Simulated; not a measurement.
Space group Fd-3m:1 (No. 227). a = 7.690 Å, b = 7.690 Å, c = 7.690 Å, α = 90.00°, β = 90.00°, γ = 90.00°
| atom | site | symmetry | x | y | z |
| --- | --- | --- | --- | --- | --- |
| Sr | 8a | -43m | 0.5000 | 0.0000 | 0.5000 |
| Rh | 16d | .-3m | 0.1250 | 0.6250 | 0.1250 |

Equation of state of this SrRh2 structure (not necessarily the ground state), with shape and atoms relaxed at each volume where symmetry leaves them free. It has no gap at any of these volumes. All numbers below come from an electronic-structure code, DFT r2SCAN, scalar-relativistic, plane waves, PAW.

Plane waves to 500 eV, a k mesh through Γ of 8×8×8 on the computed 6-atom cell and Gaussian smearing (0.10 eV); no spin polarisation.

| V (Å³/atom) | E − E(largest V) (meV/atom) | P (GPa) |
| --- | --- | --- |
| 17.813 | 5.60 | 8.48 |
| 18.381 | -16.04 | 3.88 |
| 18.950 | -22.67 | 0.00 |
| 19.518 | -16.66 | -3.27 |
| 20.087 | 0.00 | -6.02 |

Problem. Fit a third-order Birch–Murnaghan equation to E(V).

Solution. V0 = 18.95 Å³/atom, B0 = 119 GPa, B0' = 4.7.

Cost: 5 runs of about 1.7 core-minutes in all, on Intel Xeon 6975P-C (Granite Rapids) (shared hosts).